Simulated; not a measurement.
# ZrO2 — field gradients at the nuclei

The cell is a Materials Project structure (computed, not necessarily an observed phase), taken as it stands.

```
CELL_PARAMETERS angstrom
5.21884 0.00000 0.00000
0.00000 5.31038 0.00000
0.00000 0.00000 10.21635
ATOMIC_POSITIONS crystal
Zr 0.54094 0.84118 0.13815
Zr 0.95906 0.34118 0.13815
Zr 0.45906 0.34118 0.36185
Zr 0.04094 0.84118 0.36185
Zr 0.95906 0.15882 0.63815
Zr 0.54094 0.65882 0.63815
Zr 0.45906 0.15882 0.86185
Zr 0.04094 0.65882 0.86185
O 0.83463 0.66987 0.03380
O 0.66537 0.16987 0.03380
O 0.24891 0.08711 0.22457
O 0.25109 0.58711 0.22457
O 0.74891 0.08711 0.27543
O 0.75109 0.58711 0.27543
O 0.16537 0.16987 0.46620
O 0.33463 0.66987 0.46620
O 0.66537 0.33013 0.53380
O 0.83463 0.83013 0.53380
O 0.24891 0.41289 0.72457
O 0.25109 0.91289 0.72457
O 0.74891 0.41289 0.77543
O 0.75109 0.91289 0.77543
O 0.16537 0.33013 0.96620
O 0.33463 0.83013 0.96620
```

Sites (sets of like atoms) are named by element and the number of their first atom in this list.

All values are calculated (DFT, r2SCAN, plane waves and PAW (field gradients read without the response of the frozen cores, which leaves them typically 4 to 6 % off), scalar-relativistic, 500 eV cutoff, Γ-centred 5×5×3 k-points, Fermi–Dirac smearing 0.02 eV), not measured.

V_zz is the principal component of the electric field gradient with the largest magnitude, η = (V_xx − V_yy)/V_zz and C_Q = eQV_zz/h. Directions are in the Cartesian axes of the cell vectors above, for the atom listed; none is given where the gradient is under 0.02 or η is above 0.95.

```csv
site,first atom,first shell,V_zz (10²¹ V/m²),η,"direction of V_zz (x, y, z)"
Zr,1,7 O at 2.06–2.23 Å,5.41,0.32,0.31 0.94 0.17
O9,9,3 Zr at 2.06–2.15 Å,-1.19,0.98,–
O11,11,4 Zr at 2.19–2.23 Å,1.59,0.22,0.57 -0.40 0.72
```

Without spin–orbit coupling (the program notes it for Zr) the gradients can shift by some per cent, and by up to a factor of two, as the program warns. Where η is near 1 the sign of V_zz means little.

Hardware: 1 thread of AMD EPYC 9R14 (Zen 4) (x86_64; 16 cores open to the job, memory cap 3.0 GiB, no GPU), a shared host with a load of 0.1 a core. Wall time 51 s, CPU time 51 s, peak memory 1.3 GiB.
